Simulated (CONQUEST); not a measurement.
# AlN (P6_3mc) in CONQUEST: further runs

One crystal, AlN, is run at these levels: PBE; tasks: equation of state.

Program: CONQUEST 1.3. These are calculated values, not measurements. Logs are shortened: lines on timing, memory, paths and dates and some standing lists are left out, and cuts for length are marked.

### Step 1. Starting point

Symmetry: P6_3mc, No. 186, hexagonal system. The conventional cell has a = 3.113 Å, b = 3.113 Å, c = 4.981 Å, α = 90.00°, β = 90.00°, γ = 120.00°. Al (site symmetry 3m) is surrounded by 4 N at 1.89 Å. Around N (site symmetry 3m) lie 4 Al at 1.89 Å.

### Step 2. Equation of state, PBE, 9.82 Å³/atom (volume scaled by 0.94)

The input, Conquest_input:

```
IO.Title AlN
IO.Coordinates coords.dat
IO.FractionalAtomicCoords T
IO.Iprint 2
IO.Iprint_init 1
General.NumberOfSpecies 2
General.PseudopotentialType hamann
AtomMove.TypeOfRun static
AtomMove.FullStress T
Grid.PointsAlongX 36
Grid.PointsAlongY 60
Grid.PointsAlongZ 60
DM.SolutionMethod diagon
Diag.MPMesh T
Diag.GammaCentred T
Diag.MPMeshX 9
Diag.MPMeshY 6
Diag.MPMeshZ 5
Diag.kT 0.00183747
minE.SCTolerance 1e-6
SC.MaxIters 100
IO.AtomChargeOutput T
%block ChemicalSpeciesLabel
1 26.980 Al
2 14.010 N
%endblock
```

The input, coords.dat:

```
    5.7626282719     0.0000000000     0.0000000000
    0.0000000000     9.2205754650     0.0000000000
    0.0000000000     0.0000000000     9.9811649523
8
  0.0000000000   0.5000000000   0.3333333330 1 T T T
  0.5000000000   0.5000000000   0.8333333330 1 T T T
  0.0000000000   0.0000000000   0.6666666670 1 T T T
  0.5000000000   0.0000000000   0.1666666670 1 T T T
  0.0000000000   0.8800000000   0.3333333330 2 T T T
  0.5000000000   0.8800000000   0.8333333330 2 T T T
  0.0000000000   0.3800000000   0.6666666670 2 T T T
  0.5000000000   0.3800000000   0.1666666670 2 T T T
```

Potentials or basis: PseudoDojo NC PBE, SZ, grid of 36 × 60 × 60 points.

Run with:

```console
$ Conquest
```

Standard output:

```text
Simulation cell dimensions:     5.7626 a0 x     9.2206 a0 x     9.9812 a0

      Atomic coordinates (a0)
         Atom         X         Y         Z  Species
            1    0.0000    4.6103    3.3271        1
            2    2.8813    4.6103    8.3176        1
            3    0.0000    0.0000    6.6541        1
            4    2.8813    0.0000    1.6635        1
            5    0.0000    8.1141    3.3271        2
            6    2.8813    8.1141    8.3176        2
            7    0.0000    3.5038    6.6541        2
            8    2.8813    3.5038    1.6635        2

         Monkhorst-Pack mesh:   9 x   6 x   5 gamma-centred
        This calculation includes non-local pseudopotentials,
         with a maximum core radius of      8.23709393

    Job title: AlN
    Job to be run: static calculation

    Ground state search:
      Support functions represented with PAO basis
      1:1 PAO to SF mapping
      Non-spin-polarised electrons
      Solving for the K matrix using diagonalisation
      Using Fermi-Dirac smearing

    Integration grid size:     36 x   60 x   60

    Integration grid spacing:  0.160 a0 x 0.154 a0 x 0.166 a0

    Number of species:  2
    --------------------------------------------------------
    |   #  mass (au)  Charge (e)  SF Rad (a0)  NSF  Label  |
    --------------------------------------------------------
    |   1     26.980       3.000        8.484    4  Al     |
    |   2     14.010       5.000        5.656    4  N      |
    --------------------------------------------------------
          SCF tolerance:                 0.00000100
          SCF iterations:               100

    The functional used will be GGA PBE96

           radial cut-off to be used is taken to be max PAO cut-off radius for this species:    8.237094

           greatest ang. mom. for making density from PAOs:  1

           radial cut-off to be used is taken to be max PAO cut-off radius for this species:    5.483972

           greatest ang. mom. for making density from PAOs:  1
    Minimum blocs/proc is     2025. Maximum blocs/proc is     2025
    set_atom_dens: In set_atomic_density, electrons :      32.000000000000
 matrix_size & matrix_size_padH =           32          32

    Screened ion int: energy:     -33.128038966752 Ha

    new_SC_potl: Starting.  Tolerance:  0.10000E-05

    PulayMixSC: Starting Pulay mixing, A_up =  0.500 A_dn =  0.500
    PulayMixSC: Spin non-polarised calculation.
          Harris-Foulkes Energy            :       -51.245988147643438 Ha
          (TS=0 as O(N) or entropic contribution is negligible)
          DFT Total Energy                 :       -50.278545259087473 Ha
          Total number of electrons        :        31.999999999999336
    PulayMixSC: Pulay iteration     1 residual:              0.15097E-01
          Harris-Foulkes Energy            :       -50.835568369145406 Ha
          (TS=0 as O(N) or entropic contribution is negligible)
          DFT Total Energy                 :       -50.805764084657447 Ha
          Total number of electrons        :        32.000004996660728
    PulayMixSC: Pulay iteration     2 residual:              0.35578E-02
          Harris-Foulkes Energy            :       -50.823198082094308 Ha
          (TS=0 as O(N) or entropic contribution is negligible)
          DFT Total Energy                 :       -50.823187033454460 Ha
          Total number of electrons        :        31.999999915110493
    PulayMixSC: Pulay iteration     3 residual:              0.88027E-03
          Harris-Foulkes Energy            :       -50.823197749637494 Ha
          (TS=0 as O(N) or entropic contribution is negligible)
          DFT Total Energy                 :       -50.823178435403868 Ha
          Total number of electrons        :        31.999995796374936
    PulayMixSC: Pulay iteration     4 residual:              0.67439E-04
          Harris-Foulkes Energy            :       -50.823189641264307 Ha
          (TS=0 as O(N) or entropic contribution is negligible)
          DFT Total Energy                 :       -50.823189638950765 Ha
          Total number of electrons        :        31.999995908689741
    PulayMixSC: Pulay iteration     5 residual:              0.16896E-05
          Harris-Foulkes Energy            :       -50.823189640910982 Ha
          (TS=0 as O(N) or entropic contribution is negligible)
          DFT Total Energy                 :       -50.823189640574121 Ha
          Total number of electrons        :        31.999995923906127
    PulayMixSC: Pulay iteration     6 residual:              0.26600E-06
    PulayMixSC: Reached SCF tolerance of  0.26600E-06 after      6 iterations
      | Number of electrons      =        31.999996
      |* band energy as 2Tr[K.H] =       -16.148925668692449 Ha
      |  screened ion-ion energy =       -33.128038966752065 Ha
      |  Ha correction           =        -3.078233187325401 Ha
      |  XC correction           =         1.531990813547684 Ha
      |* Harris-Foulkes energy   =       -50.823189640910982 Ha
      |* DFT total energy        =       -50.823189640574121 Ha
      |  estimated accuracy      =        -0.000000000336861 Ha

    force: Forces on atoms (Ha/a0)
    force:  Atom   X              Y              Z
    force:     1  -0.0000000000  -0.0012463248  -0.0000077402
    force:     2   0.0000000000  -0.0012463248  -0.0000077402
    force:     3   0.0000000000  -0.0012463248   0.0000077402
    force:     4   0.0000000000  -0.0012463248   0.0000077402
    force:     5   0.0000000000   0.0011318998  -0.0000010761
    force:     6   0.0000000000   0.0011318998  -0.0000010761
    force:     7  -0.0000000000   0.0011318998   0.0000010761
    force:     8   0.0000000000   0.0011318998   0.0000010761

    force: Maximum force :        0.00124632(Ha/a0) on atom         4 in y direction
    force: Force Residual:        0.00119050 Ha/a0
    force: Total stress:        -36.58082274     0.00000000     0.00000000 GPa
                             0.00000000   -42.96716240     0.00000000
                             0.00000000     0.00000000   -36.20838600
    force: Average pressure:     38.58545704 GPa

    force: Finished force
    get_E_and_F: Change in energy during last step of electronic optimisation:  0.35332E-09

    BIBLIOGRAPHY: Please consider citing the following references in the conquest.bib file

    CONQUEST:         Bowler2002pt, Miyazaki2004, Nakata2020
    Basis:            Bowler2019
    DM:               Bowler:2006xr
    Pseudopotentials: Hamann2013, Bowler2019
    XC functional:    Perdew1996
```

Run time: 30 s. Hardware: 1 thread of AMD EPYC 9R14 (Zen 4), shared host; peak memory 0.52 GiB.

Results:

```yaml
Free_energy: -1382.9694 eV
Pressure: 38.6 GPa
Largest_force: 0.064 eV/Å
Band_gap_on_the_k_mesh: 4.60 eV
Mulliken_charges: Al +1.08; N -1.08 e
```

Caveat: the atomic basis is small; Mulliken charges move with the basis; an odd mesh through Γ misses points on the zone boundary, where band edges often lie; the basis of atomic orbitals isn't converged, which shifts pressures, moduli and gaps.

### Step 3. Equation of state, PBE, 10.03 Å³/atom (volume scaled by 0.96)

Conquest_input is that of step 2.

coords.dat, as its differences from that of step 2:

```diff
@@ -1,4 +1,4 @@
-    5.7626282719     0.0000000000     0.0000000000
-    0.0000000000     9.2205754650     0.0000000000
-    0.0000000000     0.0000000000     9.9811649523
+    5.8032114984     0.0000000000     0.0000000000
+    0.0000000000     9.2855112345     0.0000000000
+    0.0000000000     0.0000000000    10.0514571622
 8
```

Potentials or basis: PseudoDojo NC PBE, SZ, grid of 36 × 60 × 60 points.

Run with:

```console
$ Conquest
```

It took 30 s on 1 thread of AMD EPYC 9R14 (Zen 4), shared host; peak memory 0.51 GiB.

The run converged. Its results:

- Free energy: -1383.3366 eV
- Pressure: 31.9 GPa
- Largest force: 0.055 eV/Å
- Band gap on the k mesh: 4.39 eV
- Mulliken charges: Al +1.07; N -1.07 e

Caveat: the atomic basis is small; Mulliken charges move with the basis; an odd mesh through Γ misses points on the zone boundary, where band edges often lie; the basis of atomic orbitals isn't converged, which shifts pressures, moduli and gaps.

### Step 4. Equation of state, PBE, 10.24 Å³/atom (volume scaled by 0.98)

Conquest_input is that of step 3.

coords.dat, as its differences from that of step 3:

```diff
@@ -1,4 +1,4 @@
-    5.8032114984     0.0000000000     0.0000000000
-    0.0000000000     9.2855112345     0.0000000000
-    0.0000000000     0.0000000000    10.0514571622
+    5.8432349113     0.0000000000     0.0000000000
+    0.0000000000     9.3495512667     0.0000000000
+    0.0000000000     0.0000000000    10.1207797470
 8
```

Run with:

```console
$ Conquest
```

Run time: 28 s. Hardware: 1 thread of AMD EPYC 9R14 (Zen 4), shared host; peak memory 0.49 GiB.

It converged, with:

```
Free energy            : -1383.6413 eV
Pressure               : 26.6 GPa
Largest force          : 0.041 eV/Å
Band gap on the k mesh : 4.18 eV
Mulliken charges       : Al +1.06; N -1.06 e
```

Caveat: the atomic basis is small; Mulliken charges move with the basis; an odd mesh through Γ misses points on the zone boundary, where band edges often lie; the basis of atomic orbitals isn't converged, which shifts pressures, moduli and gaps.

### Step 5. Equation of state, PBE, 10.45 Å³/atom

Conquest_input is that of step 4.

coords.dat, as its differences from that of step 4:

```diff
@@ -1,4 +1,4 @@
-    5.8432349113     0.0000000000     0.0000000000
-    0.0000000000     9.3495512667     0.0000000000
-    0.0000000000     0.0000000000    10.1207797470
+    5.8827174260     0.0000000000     0.0000000000
+    0.0000000000     9.4127258268     0.0000000000
+    0.0000000000     0.0000000000    10.1891654684
 8
```

Run with:

```console
$ Conquest
```

It took 28 s on 1 thread of AMD EPYC 9R14 (Zen 4), shared host; peak memory 0.5 GiB.

The run converged. Its results:

```yaml
Free_energy: -1383.8925 eV
Pressure: 21.8 GPa
Largest_force: 0.031 eV/Å
Band_gap_on_the_k_mesh: 3.99 eV
Mulliken_charges: Al +1.05; N -1.05 e
```

Caveat: the atomic basis is small; Mulliken charges move with the basis; an odd mesh through Γ misses points on the zone boundary, where band edges often lie; the basis of atomic orbitals isn't converged, which shifts pressures, moduli and gaps.

### Step 6. Equation of state, PBE, 10.66 Å³/atom (volume scaled by 1.02)

Conquest_input is that of step 5.

coords.dat, as its differences from that of step 5:

```diff
@@ -1,4 +1,4 @@
-    5.8827174260     0.0000000000     0.0000000000
-    0.0000000000     9.4127258268     0.0000000000
-    0.0000000000     0.0000000000    10.1891654684
+    5.9216769550     0.0000000000     0.0000000000
+    0.0000000000     9.4750635760     0.0000000000
+    0.0000000000     0.0000000000    10.2566453520
 8
```

Potentials or basis: PseudoDojo NC PBE, SZ, grid of 36 × 60 × 60 points.

Run with:

```console
$ Conquest
```

Run time: 28 s. Hardware: 1 thread of AMD EPYC 9R14 (Zen 4), shared host; peak memory 0.49 GiB.

It converged, with:

| Property | Result |
| --- | --- |
| Free energy | -1384.0964 eV |
| Pressure | 17.2 GPa |
| Largest force | 0.028 eV/Å |
| Band gap on the k mesh | 3.80 eV |
| Mulliken charges | Al +1.04; N -1.04 e |

Caveat: the atomic basis is small; Mulliken charges move with the basis; an odd mesh through Γ misses points on the zone boundary, where band edges often lie; the basis of atomic orbitals isn't converged, which shifts pressures, moduli and gaps.

### Step 7. Equation of state, PBE, 10.87 Å³/atom (volume scaled by 1.04)

Conquest_input is that of step 6.

coords.dat, as its differences from that of step 6:

```diff
@@ -1,4 +1,4 @@
-    5.9216769550     0.0000000000     0.0000000000
-    0.0000000000     9.4750635760     0.0000000000
-    0.0000000000     0.0000000000    10.2566453520
+    5.9601304801     0.0000000000     0.0000000000
+    0.0000000000     9.5365916869     0.0000000000
+    0.0000000000     0.0000000000    10.3232488114
 8
```

Run with:

```console
$ Conquest
```

Run time: 26 s. Hardware: 1 thread of AMD EPYC 9R14 (Zen 4), shared host; peak memory 0.47 GiB.

The run converged. Its results:

- Free energy: -1384.2530 eV
- Pressure: 12.8 GPa
- Largest force: 0.012 eV/Å
- Band gap on the k mesh: 3.62 eV
- Mulliken charges: Al +1.03; N -1.03 e

Caveat: the atomic basis is small; Mulliken charges move with the basis; an odd mesh through Γ misses points on the zone boundary, where band edges often lie; the basis of atomic orbitals isn't converged, which shifts pressures, moduli and gaps.

### Step 8. Equation of state, PBE, 11.08 Å³/atom (volume scaled by 1.06)

Conquest_input is that of step 7.

coords.dat, as its differences from that of step 7:

```diff
@@ -1,4 +1,4 @@
-    5.9601304801     0.0000000000     0.0000000000
-    0.0000000000     9.5365916869     0.0000000000
-    0.0000000000     0.0000000000    10.3232488114
+    5.9980941182     0.0000000000     0.0000000000
+    0.0000000000     9.5973359469     0.0000000000
+    0.0000000000     0.0000000000    10.3890037614
 8
```

Run with:

```console
$ Conquest
```

Wall time 25 s (1 thread of AMD EPYC 9R14 (Zen 4), shared host); peak memory 0.47 GiB.

The run converged. Its results:

```
Free energy            : -1384.3651 eV
Pressure               : 8.9 GPa
Largest force          : 0.006 eV/Å
Band gap on the k mesh : 3.45 eV
Mulliken charges       : Al +1.02; N -1.02 e
```

Caveat: the atomic basis is small; Mulliken charges move with the basis; an odd mesh through Γ misses points on the zone boundary, where band edges often lie; the basis of atomic orbitals isn't converged, which shifts pressures, moduli and gaps.

### Step 9. Equation of state, PBE

Potentials or basis: PseudoDojo NC PBE, SZ, grid of 36 × 60 × 60 points.

No new run: the results of the series are fitted here.

What came out:

| Item | Value |
| --- | --- |
| Equilibrium volume | 11.63 Å³/atom (rough: see the caveat) |
| Bulk modulus at fixed shape and positions | 169 GPa (rough) |

Energy against volume, from the lowest point:
```tsv
volume (Å³/atom)	energy (meV/atom)
9.824	174.46
10.033	128.57
10.242	90.47
10.451	59.08
10.660	33.59
10.869	14.01
11.078	0.00
```

Caveat: the minimum lies near or beyond the end of the volumes run; the atomic basis is small; the cell was scaled at fixed shape and fractional positions, which overstates the stiffness of a crystal with free parameters, most of all of layers and chains; the basis of atomic orbitals isn't converged, which shifts pressures, moduli and gaps.

### Step 10. The reference run

An earlier run on the cell as given: functional PBE; potentials or basis PseudoDojo NC PBE, DZP, grid cutoff 150 Ha; k mesh 9 × 6 × 5; occupations fermi-dirac, width 0.05 eV; no spin polarisation.

* Pressure: 6.4 GPa
* Largest force: 0.154 eV/Å
* Band gap on the k mesh: 4.40 eV
* Mulliken charges: Al +0.81; N -0.81 e
